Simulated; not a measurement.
Crystal: EuCo2P2.

```xyz
5
Lattice="-1.8908 1.8908 5.4350 1.8908 -1.8908 5.4350 1.8908 1.8908 -5.4350" Properties=species:S:1:pos:R:3 pbc="T T T"
Eu    0.0000    0.0000    0.0000
Co    1.8908    0.0000    2.7175
Co    0.0000    1.8908    2.7175
P     0.0000    0.0000    3.8273
P     0.0000    0.0000    7.0426
```

The cell is a database's computed one.

```yaml
Program: an electronic-structure code
Task: relaxation of cell and atoms
Functional: PBE
Potentials_or_basis: built-in PAW
Cutoff: "420 eV (not typed: the program's choice for these potentials)"
k_mesh: 10 × 10 × 10
Occupations: fermi-dirac, width 0.05 eV
Spin: collinear spin, ferromagnetic start
Starting_moments: "[7.0, 2.0, 2.0, 0.0, 0.0] μB"
```

At the start: volume 15.54 Å³/atom.

**Question.** How do energy, volume and symmetry change on relaxing?

**Answer.** It ends after 7 steps and the volume is 15.48 Å³/atom (-0.4 %); space group I4/mmm (No. 139, to 0.05 Å); moment 7.59 μB per cell.

Step by step:
```csv
step,energy change (eV),largest force (eV/Å),volume (Å³)
1,0.0000,0.6251,77.72
2,-0.0258,0.2152,76.63
3,-0.0305,0.0029,77.19
4,-0.0308,0.0115,77.32
5,-0.0310,0.0078,77.43
6,-0.0310,0.0019,77.40
7,-0.0309,0.0019,77.40
```

Final structure:
```
CELL_PARAMETERS angstrom
-1.87672 1.87672 5.49380
1.87672 -1.87672 5.49380
1.87672 1.87672 -5.49380
ATOMIC_POSITIONS crystal
Eu 0.00000 0.00000 0.00000
Co 0.25000 0.75000 0.50000
Co 0.75000 0.25000 0.50000
P 0.35643 0.35643 0.00000
P 0.64357 0.64357 0.00000
```

Caveat: the plane-wave basis is chosen anew once the cell has moved, so the energies of steps on either side of that aren't comparable; without U or exact exchange the f levels are misplaced, which can close gaps and shift moments and volumes.

Time and hardware: the PBE cell relaxation behind this (5 atoms in its input) took 91 s of wall time on 2 threads of Intel Xeon 6975P-C (Granite Rapids), with a peak memory of 1 GiB. The command was `dft run input.yaml --threads 2 --pin off --max-ram 5632MiB --backend cpu --events-out ev --progress --plain --runs-dir out`. The host was shared with other jobs. The program was a development build.
